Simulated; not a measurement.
## BaAgBi: do energies and stresses tell the same story?

These are results of an electronic-structure code, DFT PBE, scalar-relativistic, plane waves, PAW, not measurements.

Cutoff 420 eV; k points 9×9×6 on the computed 6-atom cell (Γ-centred); Gaussian smearing, width 0.10 eV; no spin polarisation.

Relaxed cell: P6_3/mmc, a = 5.810 Å, b = 5.810 Å, c = 7.030 Å, α = 90.00°, β = 90.00°, γ = 120.00°, 6 atoms in the primitive cell. Whether it is the stable form of this composition wasn't checked.

Energies at zero smearing and pressures from the stress tensor, at volumes with shape and atoms relaxed:
```tsv
V (Å³/atom)	E − E(first) (meV/atom)	P (GPa)
30.139	0.00	5.09
31.167	-27.35	3.48
32.194	-45.20	2.12
33.222	-55.03	0.98
34.249	-58.08	0.01
35.276	-55.41	-0.81
36.304	-47.90	-1.50
37.674	-31.64	-2.26
```

Question: Check P = −dE/dV between neighbouring volumes, and get the bulk modulus from the pressures alone.

Answer: With 1 eV/Å³ = 160.2 GPa:
```tsv
middle V (Å³/atom)	−ΔE/ΔV (GPa)	mean P (GPa)
30.653	4.265	4.289
31.680	2.784	2.804
32.708	1.532	1.550
33.735	0.476	0.493
34.763	-0.417	-0.401
35.790	-1.170	-1.157
36.989	-1.901	-1.884
```

The two differ by 0.02 GPa at most. The mean of two end pressures misses the average over a step by about ΔV² P″/12, up to 0.02 GPa here; with that taken off 0.00 GPa remains. Around V = 34.249 Å³/atom, the two neighbours give B = −V ΔP/ΔV = 34.249 × 1.79 / 2.055 = 29.8 GPa, against B0 = 29.6 GPa from the Birch–Murnaghan fit of the energies.

Spin–orbit coupling is left out, which can shift energies with elements as heavy as these.

Cost: 9 runs of about 10 core-minutes in all, on Arm Neoverse V2 (shared hosts).